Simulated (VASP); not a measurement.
# CaO: 2 changes to a working input (forces in the RPA)

CaO, P1 (no. 1), 2 atoms in the cell. PBE, RPA forces; PAW potentials Ca_sv_GW, O_GW (PBE set).

This input works:

INCAR.step1:
```
ISMEAR = 0
SIGMA = 0.05
EDIFF = 1E-8
PREC = Accurate
LASPH = T
LREAL = F
LCHARG = F
ENCUT = 500
GGA = PE
LWAVE = T
ALGO = Normal
```

INCAR.step2:
```
ISMEAR = 0
SIGMA = 0.05
EDIFF = 1E-8
PREC = Accurate
LASPH = T
LREAL = F
LCHARG = F
ENCUT = 500
GGA = PE
ALGO = RPAR
LRPAFORCE = T
LFOCKSTD = T
NOMEGA = 10
ISIF = 0
PRECFOCK = Normal
LWAVE = F
MAXMEM = 3500
```

KPOINTS:
```
Automatic mesh
0
Gamma
  2 2 2
  0 0 0
```

POSCAR:
```
CaO
1.0
    0.0000000000      2.4035556960      2.4035556960
    2.4035556960      0.0000000000      2.4035556960
    2.4035556960      2.4035556960      0.0000000000
Ca O
1 1
Direct
   -0.0014720000      0.0004940000     -0.0090010000
    0.4781230000      0.5374340000      0.5116690000
```

Commands (each step's output is kept before the next begins):
```
cat potpaw_PBE.64/Ca_sv_GW/POTCAR potpaw_PBE.64/O_GW/POTCAR > POTCAR
cp INCAR.step1 INCAR
mpirun -np 4 vasp_std > vasp.out
cp INCAR.step2 INCAR
mpirun -np 4 vasp_std > vasp.out
```

Change A:

```
(step 2)
- ISIF = 0
+ ISIF = 2
```

Change B:

```
(all steps)
- EDIFF = 1e-08
+ EDIFF = 0.001
```

How does each of the changed runs end?

## Answer

- A: The run ends normally, and stays near the working input's results: RPA forces within 0.02 eV/Å.
- B: The run ends normally, but its results are wrong: RPA forces off by up to 0.033 eV/Å. Loose self-consistency before the forces.

The working inputs serve as the yardstick here. Their own meshes and cutoffs needn't be converged.

Cost: 4 timed runs behind this (inputs of 2 atoms) needed 3.3 min to 1.9 h of wall time each, on 4 MPI ranks of AMD EPYC 9R45 (Zen 5). Of these: PBE relaxation, 1.9 h. The hosts were shared with other jobs, which can slow a run.
